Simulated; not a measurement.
Structures of NbN: which is lowest?

Plane-wave DFT with scalar-relativistic PAW potentials, cutoff 420 eV, Γ-centred meshes chosen by cell and gap, Gaussian smearing with energies taken to zero width. Every cell was relaxed (cell and atoms) in a run of its own, within the symmetry of its start. Functional: PBE+D3(BJ).

Relaxed structures (starts from databases or built by putting these elements on another compound's sites):
A. Fm-3m, 2 atoms in the computed cell, a = 4.385 Å; sites (symmetry × multiplicity) Nb m-3m × 4, N m-3m × 4; start: database
B. P6_3/mmc, 4 atoms in the computed cell, a = 2.959 Å, c = 5.525 Å; sites (symmetry × multiplicity) Nb -6m2 × 2, N -3m. × 2; start: database

Task: Rank them by energy. Could pressure change the order?

Result:
| structure | group | E − E(lowest) (meV/atom) | V (Å³/atom) | gap on mesh (eV) |
| --- | --- | --- | --- | --- |
| B | P6_3/mmc | 0.0 | 10.47 | 0.00 |
| A | Fm-3m | 161 | 10.54 | 0.00 |

B is lowest, 161 meV/atom under A. The lowest is also the densest of these, so pressure wouldn't bring one of the others in at first order. Other structures may lie lower than all of these, and vibrations aren't counted.

Run times: of two timed runs behind this (PBE+D3(BJ) cell relaxation; inputs of 2 to 4 atoms), the shorter needed 3.4 s of wall time and the longer 72 s, on 1 to 4 threads of Intel Xeon Platinum 8223CL (Skylake/Cascade Lake) or Intel Xeon at 2.7 GHz. The hosts were shared, and the program was a development build.
